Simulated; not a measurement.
**TaN: one candidate structure**

Aim: relax TaN from this start, structure listed in a database for this formula (P-62m, No. 189), and see where it ends.

Computed with an electronic-structure code (DFT PBE, scalar-relativistic, plane waves, PAW, unless a step's input says otherwise).

2 further runs of the same task are left out: 1 that didn't finish, 1 set aside as unsound or not needed.

### Step 1. Starting point

It takes space group P-62m (No. 189, hexagonal). Conventional cell: a = 5.208 Å, b = 5.208 Å, c = 2.915 Å, α = 90.00°, β = 90.00°, γ = 120.00°. Ta (site symmetry -62m) is surrounded by 3 N at 2.04 Å. Around Ta (site symmetry -6) lie 6 N at 2.17 Å. N (site symmetry m2m) is surrounded by 5 Ta at 2.04 to 2.17 Å.

Coordinates:

```
CELL_PARAMETERS angstrom
5.20850 0.00000 0.00000
-2.60425 4.51069 0.00000
0.00000 0.00000 2.91475
ATOMIC_POSITIONS crystal
Ta 0.00000 0.00000 0.00000
Ta 0.33333 0.66667 0.50000
Ta 0.66667 0.33333 0.50000
N 0.39239 0.00000 0.00000
N 0.60761 0.60761 0.00000
N 0.00000 0.39239 0.00000
```

### Step 2. Quick check of gap, pressure and forces

File input.yaml:

```yaml
crystal:
  lattice:
    - [5.208495496, 0.0, 0.0]
    - [-2.604247748, 4.510689415, 0.0]
    - [0.0, 0.0, 2.91474775]
  atoms:
    - { symbol: Ta, position: [0.0, 0.0, 0.0] }
    - { symbol: Ta, position: [0.33333333, 0.66666667, 0.5] }
    - { symbol: Ta, position: [0.66666667, 0.33333333, 0.5] }
    - { symbol: "N", position: [0.39239217, 0.0, 0.0] }
    - { symbol: "N", position: [0.60760783, 0.60760783, 0.0] }
    - { symbol: "N", position: [0.0, 0.39239217, 0.0] }
basis:
  ecutwfc: 420
kpoints:
  mp_grid: { grid: [6, 6, 6] }
hamiltonian:
  xc: pbe
scf:
  occupations: { method: gaussian, width: 0.1 }
  lower_state_search: "off"
output:
  forces: true
  stress: true
  eigenvalues: true
```

On the command line:

```
$ dft run input.yaml --threads 1 --pin off --max-ram 2560MiB --backend cpu --events-out ev --progress --plain --runs-dir out
```

Log, shortened:

```text
Warning: RAYON_NUM_THREADS=1 ignored (pool sized by the plan → 1); use --threads N
[...]
Pseudopotentials: kind: paw
Pseudopotential: Ta, paw, valence charge 13, recommended cutoff 420 eV (normal), Ta.paw
Pseudopotential: N, paw, valence charge 5, recommended cutoff 420 eV (normal), N.paw
Functional definition: PBE
[...]
Crystal: 6 atoms, lattice volume = 68.479 Å³
Basis set: ecut = 420 eV, 1287 PW (Γ), exchange–correlation on 72×72×40 points (8 copies of the dense FFT grid, shifted against one another)
Bands: 33, of which v1, the nominal top of the filled ones, is band 27 counted from 1 (26 counted from 0)
Symmetry: 12 space group operations
Space group: P-62m (ITA 189), of the structure as read, at distance tolerance 4.1e-5 Å
k-points: 28 of 216 (time reversal used)
[...]
SCF iter   1: F=—  HF=-30955.759753 eV  |F-HF|=—  |Δ(HF+E_count)|=         —  Δρ=8.53e-3  dr2=4.26e-2  ethr=1.77e-3  ⟨swp⟩=5.4  Hψ=3802  notcnv=0
[...]
SCF iter   7: F=-30955.757291 eV  HF=-30955.757291 eV  |F-HF|=2.88e-9  |Δ(HF+E_count)|=   8.70e-8  Δρ=2.97e-6  dr2=5.86e-9  ethr=1.85e-10  ⟨swp⟩=6.9  Hψ=3521  notcnv=0
[...]
SCF converged after 7 iterations
Free energy (F): -30955.757291 eV
[...]
E sigma→0 (E₀):  -30955.755551 eV
Entropy (-TS):   -0.003480 eV (-0.580 meV/atom)
Fermi energy:    19.558957 eV
[...]
--- Forces (eV/Å), atoms counted from 1 ---
  atom   1  Ta     0.00000000     0.00000000    -0.00000000
  atom   2  Ta    -0.00000000    -0.00000000     0.00000000
  atom   3  Ta    -0.00000000     0.00000000     0.00000000
  atom   4  N      0.06222278     0.00000000     0.00000000
  atom   5  N     -0.03111139    -0.05388651     0.00000000
  atom   6  N     -0.03111139     0.05388651     0.00000000
[...]
--- Stress (GPa, compression-positive) ---
        3.441032       0.000000      -0.000000
        0.000000       3.441032       0.000000
       -0.000000       0.000000       2.092282
  P = ⅓ Tr σ = 2.9914 GPa (29.914 kbar)
--- Band table (eV; the first three rows and the last of 28) ---
[...]
```

Wall time 5.1 s (1 thread of Intel Xeon Platinum 8259CL at 2.50GHz (Skylake/Cascade Lake), shared host); peak memory 0.38 GiB.

Read-out: pressure 3.0 GPa, largest force 0.06 eV/Å, gap on this mesh none (metal). The gap decides the next run's mesh: 9×9×12 points.

### Step 3. Relaxing cell and atoms

Edit input.yaml of step 2 so:

```diff
@@ -15,3 +15,3 @@
 kpoints:
-  mp_grid: { grid: [6, 6, 6] }
+  mp_grid: { grid: [9, 9, 12] }
 hamiltonian:
@@ -20,3 +20,2 @@
   occupations: { method: gaussian, width: 0.1 }
-  lower_state_search: "off"
 output:
@@ -25 +24,6 @@
   eigenvalues: true
+relax:
+  adjacent_minimum: "off"
+  f_tol: 0.01
+  max_steps: 80
+  cell: { stress_tol: 0.05 }
```

On the command line:

```
$ dft run input.yaml --threads 1 --pin off --max-ram 2560MiB --backend cpu --events-out ev --progress --plain --runs-dir out
```

Log:

```text
Warning: RAYON_NUM_THREADS=1 ignored (pool sized by the plan → 1); use --threads N
Engine: dft, x86_64-unknown-linux-gnu
Pseudopotentials: kind: paw
Pseudopotential: Ta, paw, valence charge 13, recommended cutoff 420 eV (normal), Ta.paw
Pseudopotential: N, paw, valence charge 5, recommended cutoff 420 eV (normal), N.paw
Functional definition: PBE
  parameter kappa = 0.804
  parameter beta = 0.06672455060314922
  exchange = pbe_x(kappa = kappa, mu = beta*pi^2/3)
  correlation = pbe_c(beta = beta)
Crystal: 6 atoms, lattice volume = 68.479 Å³
Basis set: ecut = 420 eV, 1287 PW (Γ), exchange–correlation on 72×72×40 points (8 copies of the dense FFT grid, shifted against one another)
Bands: 33, of which v1, the nominal top of the filled ones, is band 27 counted from 1 (26 counted from 0)
Symmetry: 12 space group operations
Space group: P-62m (ITA 189), of the structure as read, at distance tolerance 4.1e-5 Å
k-points: 84 of 972 (time reversal used)
Non-local potential: Ta, projectors of the file, l = 0: 3, l = 1: 2, l = 2: 2, l = 3: 1
Non-local potential: N, projectors of the file, l = 0: 2, l = 1: 2, l = 2: 1
PAW form: soft (Blöchl's): semilocal exchange-correlation on the pseudo side does not see the compensation charge
PAW one-centre angular grid: Ta, 590 points (default); XC on 64 Gauss nodes
PAW one-centre angular grid: N, 110 points (default); XC on 64 Gauss nodes
Initial density: superposition of atomic densities (neutral atoms: chi_scale 0, normalization atom), corrected by the library's trained network
Initial wavefunctions: pseudopotential atomic-orbital guess
Functional: x = pbe(κ = 0.804, μ = 0.2195149727645171), c = pbe(β = 0.06672455060314922)
SCF iter   1: F=—  HF=-30955.769738 eV  |F-HF|=—  |Δ(HF+E_count)|=         —  Δρ=8.71e-3  dr2=4.40e-2  ethr=1.77e-3  ⟨swp⟩=5.5  Hψ=11360  notcnv=0
preconditioner: auto → Kerker (q_TF=auto, 2.622 Å⁻¹)  [metal: Δε(μ)=0.018 eV  Ē_g=9.538 eV  σ=0.100 eV  W_gap=0.10  n_scr=26 (ndim 8)  ℏωp=24.6 eV  f_vac=0.000  D(μ)=0.37/eV (n_scr^D=0)]
SCF iter   2: F=—  HF=-30955.766590 eV  |F-HF|=—  |Δ(HF+E_count)|=   3.15e-3  Δρ=4.70e-3  dr2=1.09e-2  ethr=8.15e-5  ⟨swp⟩=1.4  Hψ=3791  notcnv=0
SCF iter   3: F=—  HF=-30955.766840 eV  |F-HF|=—  |Δ(HF+E_count)|=   2.50e-4  Δρ=1.67e-3  dr2=1.64e-3  ethr=2.01e-5  ⟨swp⟩=2.5  Hψ=3849  notcnv=0
SCF iter   4: F=—  HF=-30955.766706 eV  |F-HF|=—  |Δ(HF+E_count)|=   1.34e-4  Δρ=3.67e-4  dr2=7.16e-5  ethr=3.04e-6  ⟨swp⟩=2.0  Hψ=3746  notcnv=0
SCF iter   5: F=—  HF=-30955.766717 eV  |F-HF|=—  |Δ(HF+E_count)|=   1.03e-5  Δρ=9.15e-5  dr2=4.27e-6  ethr=1.33e-7  ⟨swp⟩=2.0  Hψ=3727  notcnv=0
SCF iter   6: F=—  HF=-30955.766717 eV  |F-HF|=—  |Δ(HF+E_count)|=   3.88e-8  Δρ=1.78e-5  dr2=1.93e-7  ethr=7.91e-9  ⟨swp⟩=2.5  Hψ=4343  notcnv=0
SCF iter   7: F=-30955.766717 eV  HF=-30955.766717 eV  |F-HF|=7.64e-10  |Δ(HF+E_count)|=   1.12e-8  Δρ=2.53e-6  dr2=4.12e-9  ethr=1.85e-10  ⟨swp⟩=9.1  Hψ=11052  notcnv=0
SCF 1 converged in 7 iterations: F = -30955.766717 eV  dr2 = 4.12e-9
relax step   1: F+E_penalty+E_count = -30955.76671656 eV  Δ(F+E_penalty+E_count) = +0.000e0 eV  max|allowed force component| = 5.333e-2 eV/Å  Δτ_max = 0.0000 Å  P = +2.987 GPa  Ω = 68.479 Å³  (7 SCF iters, dr2 threshold 1.00e-7 eV, accepted)
Crystal: 6 atoms, lattice volume = 69.385 Å³
Basis set: ecut = 420 eV, 1299 PW (Γ), exchange–correlation on 72×72×40 points (8 copies of the dense FFT grid, shifted against one another)
Initial density: handed on by an earlier stage of this run
Initial wavefunctions: those handed on with the density
iter 1 solved again at ethr=6.93e-6 eV; its pass at ethr=3.10e-3 eV (dr2=3.74e-3 eV) is discarded
SCF iter   1: F=—  HF=-30955.769894 eV  |F-HF|=—  |Δ(HF+E_count)|=         —  Δρ=2.28e-3  dr2=3.35e-3  ethr=6.93e-6  ⟨swp⟩=2.0  Hψ=14217  notcnv=0
preconditioner: auto → Kerker (q_TF=auto, 2.617 Å⁻¹)  [metal: Δε(μ)=0.054 eV  Ē_g=9.401 eV  σ=0.100 eV  W_gap=0.30  n_scr=26 (ndim 8)  ℏωp=24.4 eV  f_vac=0.000  D(μ)=0.36/eV (n_scr^D=0)]
SCF iter   2: F=—  HF=-30955.769124 eV  |F-HF|=—  |Δ(HF+E_count)|=   7.70e-4  Δρ=5.94e-4  dr2=2.11e-4  ethr=6.21e-6  ⟨swp⟩=2.0  Hψ=3906  notcnv=0
SCF iter   3: F=—  HF=-30955.769097 eV  |F-HF|=—  |Δ(HF+E_count)|=   2.75e-5  Δρ=3.10e-4  dr2=5.91e-5  ethr=3.91e-7  ⟨swp⟩=2.3  Hψ=4032  notcnv=0
SCF iter   4: F=—  HF=-30955.769090 eV  |F-HF|=—  |Δ(HF+E_count)|=   7.32e-6  Δρ=4.92e-5  dr2=1.35e-6  ethr=1.09e-7  ⟨swp⟩=3.0  Hψ=5088  notcnv=0
SCF iter   5: F=-30955.769090 eV  HF=-30955.769090 eV  |F-HF|=2.30e-8  |Δ(HF+E_count)|=   4.02e-7  Δρ=9.47e-6  dr2=7.80e-8  ethr=1.11e-9  ⟨swp⟩=5.9  Hψ=11219  notcnv=0
SCF 2 converged in 5 iterations: F = -30955.769090 eV  dr2 = 7.80e-8
relax step   2: F+E_penalty+E_count = -30955.76908999 eV  Δ(F+E_penalty+E_count) = -2.373e-3 eV  max|allowed force component| = 2.811e-3 eV/Å  Δτ_max = 0.0006 Å  P = -1.204 GPa  Ω = 69.385 Å³  energy of the carried Pulay correction = -2.498e-3 eV  (5 SCF iters, dr2 threshold 6.00e-7 eV, accepted)
Crystal: 6 atoms, lattice volume = 69.118 Å³
iter 1 solved again at ethr=6.42e-7 eV; its pass at ethr=3.10e-3 eV (dr2=3.47e-4 eV) is discarded
SCF iter   1: F=—  HF=-30955.770920 eV  |F-HF|=—  |Δ(HF+E_count)|=         —  Δρ=7.15e-4  dr2=3.19e-4  ethr=6.42e-7  ⟨swp⟩=2.0  Hψ=14008  notcnv=0
preconditioner: auto → Kerker (q_TF=auto, 2.618 Å⁻¹)  [metal: Δε(μ)=0.035 eV  Ē_g=9.441 eV  σ=0.100 eV  W_gap=0.20  n_scr=26 (ndim 8)  ℏωp=24.5 eV  f_vac=0.000  D(μ)=0.37/eV (n_scr^D=0)]
SCF iter   2: F=—  HF=-30955.770841 eV  |F-HF|=—  |Δ(HF+E_count)|=   7.94e-5  Δρ=1.78e-4  dr2=1.49e-5  ethr=5.92e-7  ⟨swp⟩=2.0  Hψ=3922  notcnv=0
SCF iter   3: F=—  HF=-30955.770840 eV  |F-HF|=—  |Δ(HF+E_count)|=   6.79e-7  Δρ=9.33e-5  dr2=4.19e-6  ethr=2.75e-8  ⟨swp⟩=2.2  Hψ=4043  notcnv=0
SCF iter   4: F=-30955.770840 eV  HF=-30955.770840 eV  |F-HF|=1.48e-8  |Δ(HF+E_count)|=   4.32e-8  Δρ=1.32e-5  dr2=9.91e-8  ethr=1.11e-9  ⟨swp⟩=3.3  Hψ=11757  notcnv=0
SCF 3 converged in 4 iterations: F = -30955.770840 eV  dr2 = 9.91e-8
relax step   3: F+E_penalty+E_count = -30955.77084006 eV  Δ(F+E_penalty+E_count) = -1.750e-3 eV  max|allowed force component| = 1.712e-3 eV/Å  Δτ_max = 0.0012 Å  P = -0.038 GPa  Ω = 69.118 Å³  energy of the carried Pulay correction = -1.765e-3 eV  (4 SCF iters, dr2 threshold 6.00e-7 eV, accepted)
Crystal: 6 atoms, lattice volume = 69.101 Å³
iter 1 solved again at ethr=2.86e-8 eV; its pass at ethr=3.10e-3 eV (dr2=1.54e-5 eV) is discarded
SCF iter   1: F=—  HF=-30955.770898 eV  |F-HF|=—  |Δ(HF+E_count)|=         —  Δρ=1.59e-4  dr2=1.98e-5  ethr=2.86e-8  ⟨swp⟩=3.0  Hψ=14837  notcnv=0
preconditioner: auto → Kerker (q_TF=auto, 2.618 Å⁻¹)  [metal: Δε(μ)=0.049 eV  Ē_g=9.441 eV  σ=0.100 eV  W_gap=0.27  n_scr=26 (ndim 8)  ℏωp=24.5 eV  f_vac=0.000  D(μ)=0.36/eV (n_scr^D=0)]
SCF iter   2: F=—  HF=-30955.770891 eV  |F-HF|=—  |Δ(HF+E_count)|=   6.38e-6  Δρ=8.70e-5  dr2=5.49e-6  ethr=2.86e-8  ⟨swp⟩=1.9  Hψ=2941  notcnv=0
SCF iter   3: F=—  HF=-30955.770890 eV  |F-HF|=—  |Δ(HF+E_count)|=   1.71e-6  Δρ=2.01e-5  dr2=3.56e-7  ethr=1.02e-8  ⟨swp⟩=2.7  Hψ=3966  notcnv=0
SCF iter   4: F=-30955.770889 eV  HF=-30955.770889 eV  |F-HF|=1.84e-8  |Δ(HF+E_count)|=   9.70e-8  Δρ=6.90e-6  dr2=3.12e-8  ethr=2.91e-10  ⟨swp⟩=5.4  Hψ=9833  notcnv=0
SCF 4 converged in 4 iterations: F = -30955.770889 eV  dr2 = 3.12e-8
relax step   4: F+E_penalty+E_count = -30955.77088944 eV  Δ(F+E_penalty+E_count) = -4.938e-5 eV  max|allowed force component| = 7.967e-3 eV/Å  Δτ_max = 0.0006 Å  P = +0.072 GPa  Ω = 69.101 Å³  energy of the carried Pulay correction = -1.718e-3 eV  (4 SCF iters, dr2 threshold 1.57e-7 eV, accepted)
Crystal: 6 atoms, lattice volume = 69.111 Å³
iter 1 solved again at ethr=6.08e-9 eV; its pass at ethr=3.10e-3 eV (dr2=3.28e-6 eV) is discarded
SCF iter   1: F=—  HF=-30955.770895 eV  |F-HF|=—  |Δ(HF+E_count)|=         —  Δρ=7.60e-5  dr2=3.62e-6  ethr=6.08e-9  ⟨swp⟩=3.1  Hψ=14992  notcnv=0
preconditioner: auto → Kerker (q_TF=auto, 2.618 Å⁻¹)  [metal: Δε(μ)=0.043 eV  Ē_g=9.439 eV  σ=0.100 eV  W_gap=0.24  n_scr=26 (ndim 8)  ℏωp=24.5 eV  f_vac=0.000  D(μ)=0.36/eV (n_scr^D=0)]
SCF iter   2: F=—  HF=-30955.770890 eV  |F-HF|=—  |Δ(HF+E_count)|=   4.58e-6  Δρ=4.31e-5  dr2=1.08e-6  ethr=6.08e-9  ⟨swp⟩=1.9  Hψ=2926  notcnv=0
SCF iter   3: F=-30955.770890 eV  HF=-30955.770890 eV  |F-HF|=7.16e-8  |Δ(HF+E_count)|=   2.29e-7  Δρ=1.30e-5  dr2=1.16e-7  ethr=2.62e-10  ⟨swp⟩=3.3  Hψ=11103  notcnv=0
SCF 5 converged in 3 iterations: F = -30955.770890 eV  dr2 = 1.16e-7
relax step   5: F+E_penalty+E_count = -30955.77088965 eV  Δ(F+E_penalty+E_count) = -2.049e-7 eV  max|allowed force component| = 1.981e-3 eV/Å  Δτ_max = 0.0006 Å  P = -0.001 GPa  Ω = 69.111 Å³  energy of the carried Pulay correction = -1.747e-3 eV  (3 SCF iters, dr2 threshold 1.41e-7 eV, accepted)
Initial wavefunctions: pseudopotential atomic-orbital guess (no wavefunctions were taken with the density)
iter 1 solved again at ethr=2.75e-8 eV; its pass at ethr=3.10e-3 eV (dr2=1.48e-5 eV) is discarded
SCF iter   1: F=—  HF=-30955.772602 eV  |F-HF|=—  |Δ(HF+E_count)|=         —  Δρ=2.24e-4  dr2=1.20e-6  ethr=2.75e-8  ⟨swp⟩=4.1  Hψ=19995  notcnv=0
SCF iter   2: F=—  HF=-30955.772677 eV  |F-HF|=—  |Δ(HF+E_count)|=   7.53e-5  Δρ=1.13e-4  dr2=2.63e-7  ethr=2.23e-9  ⟨swp⟩=2.0  Hψ=3845  notcnv=0
SCF iter   3: F=—  HF=-30955.772702 eV  |F-HF|=—  |Δ(HF+E_count)|=   2.44e-5  Δρ=2.01e-5  dr2=1.84e-8  ethr=4.88e-10  ⟨swp⟩=1.3  Hψ=3214  notcnv=0
SCF iter   4: F=—  HF=-30955.772702 eV  |F-HF|=—  |Δ(HF+E_count)|=   7.31e-7  Δρ=1.83e-6  dr2=1.31e-9  ethr=3.41e-11  ⟨swp⟩=2.0  Hψ=3980  notcnv=0
SCF iter   5: F=-30955.772702 eV  HF=-30955.772702 eV  |F-HF|=4.00e-11  |Δ(HF+E_count)|=   3.46e-9  Δρ=2.91e-7  dr2=4.96e-11  ethr=1.00e-12  ⟨swp⟩=3.9  Hψ=11824  notcnv=0
SCF 6 converged in 5 iterations: F = -30955.772702 eV  dr2 = 4.96e-11
relax step   6: F+E_penalty+E_count = -30955.77270246 eV  Δ(F+E_penalty+E_count) = -1.813e-3 eV  max|allowed force component| = 1.972e-3 eV/Å  Δτ_max = 0.0000 Å  P = +0.040 GPa  Ω = 69.111 Å³  stress off target by 4.38e-2 GPa  SCF on the basis re-selected at this cell (its energy is not comparable with the rows above)  (5 SCF iters)
basis re-selected at this cell: Δ(F+E_penalty+E_count) = -1.813e-3 eV, ΔP = +0.041 GPa vs the last step (what re-selecting the basis moved, of the pressure what is left beyond the Pulay correction that the steps carried, after the strain that the cell walked since its last selection, with what the two solves' SCF thresholds leave and, on support functions, any second-order correction that the steps lacked; it is no measure of the basis error at this ecutwfc). This SCF's stress stands 4.38e-2 GPa from its target on what of the cell is left free (relax.cell.stress_tol is 5.00e-2 GPa) and its largest allowed force component is 1.97e-3 eV/Å (relax.f_tol is 1.00e-2 eV/Å): within both
SCF converged after 5 iterations
Free energy (F): -30955.772702 eV
Harris-Foulkes:  -30955.772702 eV  (|F-HF|=4.00e-11)
Internal energy: -30955.770880 eV  (E = F + TS)
E sigma→0 (E₀):  -30955.771791 eV
Entropy (-TS):   -0.001822 eV (-0.304 meV/atom)
Fermi energy:    19.461644 eV
--- Per-component energies (eV) ---
  E_band       = -234.510924
  E_kinetic    = 1495.472324
  E_local      = -2061.263301  (includes V_loc(G=0)·N_el)
  E_nonlocal   = 179.574755
  E_hartree    = 697.287314
  E_xc         = -838.313468
  E_vxc        = -845.039206  (∫ρ·V_xc dr)
  E_paw        = -25572.605700  (= ΣΔE_a)
  E_vpaw       = -397.830996  (= ΣTr[D̂ρ^β])
  E_aug_tail   = 0.000799  (compensation charges beyond the density's cutoff)
  E_ewald      = -4855.923603
  E_smearing   = -0.001822  (= −TS)
  E_closure    = 0.000000  (closes the sum)
  Σ components = -30955.772702   (vs F -30955.772702, Δ=0.00e0)
--- Forces (eV/Å), atoms counted from 1 ---
  atom   1  Ta     0.00000000     0.00000000    -0.00000000
  atom   2  Ta    -0.00000000    -0.00000000     0.00000000
  atom   3  Ta    -0.00000000     0.00000000     0.00000000
  atom   4  N     -0.00197234    -0.00000000     0.00000000
  atom   5  N      0.00098617     0.00170809     0.00000000
  atom   6  N      0.00098617    -0.00170809     0.00000000
  max |Σ_I F_I| component: 1.53e-16 eV/Å
--- Stress (GPa, compression-positive) ---
        0.037856       0.000000      -0.000000
        0.000000       0.037856       0.000000
       -0.000000       0.000000       0.043832
  P = ⅓ Tr σ = 0.0398 GPa (0.398 kbar)
--- Band table (eV; the first three rows and the last of 84) ---
  k-point 0: bands = ["-50.0057", "-49.9642", "-49.3612", "-16.7939", "-16.7939", "-16.4566", "-16.4566", "-16.2909", "-16.1901", "-16.0228", "-16.0228", "-15.4093", "1.1746", "3.7933", "3.7933", "10.1404", "12.9045", "12.9045", "12.9955", "13.7403", "13.7403", "14.4252", "14.4252", "15.1853", "16.0845", "17.4963", "18.4922", "18.4922", "20.0113", "20.0113", "21.1588", "21.2729", "21.2729"]
  k-point 1: bands = ["-50.0028", "-49.9615", "-49.3587", "-16.7847", "-16.7847", "-16.4470", "-16.4470", "-16.3489", "-16.2419", "-16.0218", "-16.0218", "-15.4541", "1.3022", "3.7596", "3.7596", "10.3672", "12.7886", "12.7886", "13.1117", "13.6621", "13.6621", "14.4072", "14.4072", "14.7710", "16.3471", "17.8383", "18.1771", "18.1771", "20.4025", "20.4025", "21.2707", "21.3322", "21.3322"]
  k-point 2: bands = ["-49.9951", "-49.9540", "-49.3520", "-16.7593", "-16.7593", "-16.5044", "-16.4202", "-16.4202", "-16.3813", "-16.0196", "-16.0196", "-15.5751", "1.6592", "3.6652", "3.6652", "11.0056", "12.4565", "12.4565", "13.2003", "13.5803", "13.5803", "14.1168", "14.2479", "14.2479", "17.0835", "17.7823", "17.7823", "18.6353", "20.8321", "20.8321", "21.3221", "21.3221", "21.5999"]
  k-point 83: bands = ["-49.9431", "-49.9431", "-49.3242", "-17.0269", "-17.0269", "-16.7129", "-16.4770", "-16.4770", "-16.2541", "-16.0271", "-16.0086", "-16.0086", "2.9261", "3.5658", "3.5658", "11.3497", "11.3497", "12.1808", "12.1808", "12.5110", "12.6680", "12.9189", "15.3960", "15.3960", "16.9023", "16.9023", "17.6960", "21.8524", "21.8524", "21.8943", "21.9724", "21.9724", "23.0217"]
--- Relaxed structure (5 steps of the walk, 5 accepted, 1 SCFs on fresh bases) ---
  F+E_penalty+E_count = -30955.77270246 eV   max|allowed force component| = 1.972e-3 eV/Å   (the final SCF, on the basis selected at the relaxed cell)
  cell:  # Å, volume = 69.1112 Å³
    - [5.225690197588842, 5.427357324947203e-35, -5.69178275593584e-19]
    - [-2.612845098794421, 4.52558046341926, 2.845891377967919e-19]
    - [-3.1852021364238427e-19, -5.145418037873606e-35, 2.9223392019591405]
  atoms:
    - { symbol: Ta, position: [3.737693233693519e-21, 4.006047534094272e-21, 5.134892553430415e-35] }
    - { symbol: Ta, position: [0.33333333333333337, 0.6666666666666667, 0.5] }
    - { symbol: Ta, position: [0.6666666666666667, 0.33333333333333337, 0.5] }
    - { symbol: N, position: [0.39252831480408906, 4.006047534094294e-21, -4.5016462898639404e-21] }
    - { symbol: N, position: [0.607471685195911, 0.6074716851959111, 2.250823144931934e-21] }
    - { symbol: N, position: [2.7755575615628914e-17, 0.3925283148040891, 2.2508231449320485e-21] }
```

Run time: 1.8 min. Hardware: 1 thread of Intel Xeon Platinum 8259CL at 2.50GHz (Skylake/Cascade Lake), shared host; peak memory 0.49 GiB.

Relaxation path:

```csv
step,energy from step 1 (eV/cell),largest force component (eV/Å),pressure (GPa),volume (Å³)
1,0.0000,0.0533,2.99,68.48
2,-0.0024,0.0028,-1.20,69.39
3,-0.0041,0.0017,-0.04,69.12
4,-0.0042,0.0080,0.07,69.10
5,-0.0042,0.0020,0.00,69.11
6,-0.0060,0.0020,0.04,69.11
```

Step 1 is the start. Step 6 repeats the geometry before it on a plane-wave basis chosen anew for that cell, so its energy need not be comparable with the rows above.

|  | before | after | change |
| --- | --- | --- | --- |
| a (Å) | 5.208 | 5.226 | +0.3 % |
| b (Å) | 5.208 | 5.226 | +0.3 % |
| c (Å) | 2.915 | 2.922 | +0.3 % |
| volume (Å³/atom) | 11.41 | 11.52 | +0.9 % |
| shortest distance (Å) | 2.044 | 2.051 | +0.4 % |
| space group (0.01 Å) | P-62m | P-62m | same |

The run keeps the 12 symmetry operations of the start, so it could not have lowered the symmetry.

### Step 4. Results

Formation energies count from the elements, computed with the same settings in runs not shown here.

| quantity | value |
| --- | --- |
| cell | a = 5.226 Å, b = 5.226 Å, c = 2.922 Å, α = 90.00°, β = 90.00°, γ = 120.00° |
| space group | P-62m (No. 189) |
| volume | 11.52 Å³/atom |
| gap on the mesh | none (metal) |
| formation energy from the elements | -1.164 eV/atom |

The space group stayed P-62m, and from the first guess the volume went from 11.41 to 11.52 Å³/atom. With -1.16 eV/atom it lies under the elements, which doesn't yet make it stable against other compounds of them. The runs treat Ta without spin-orbit coupling.
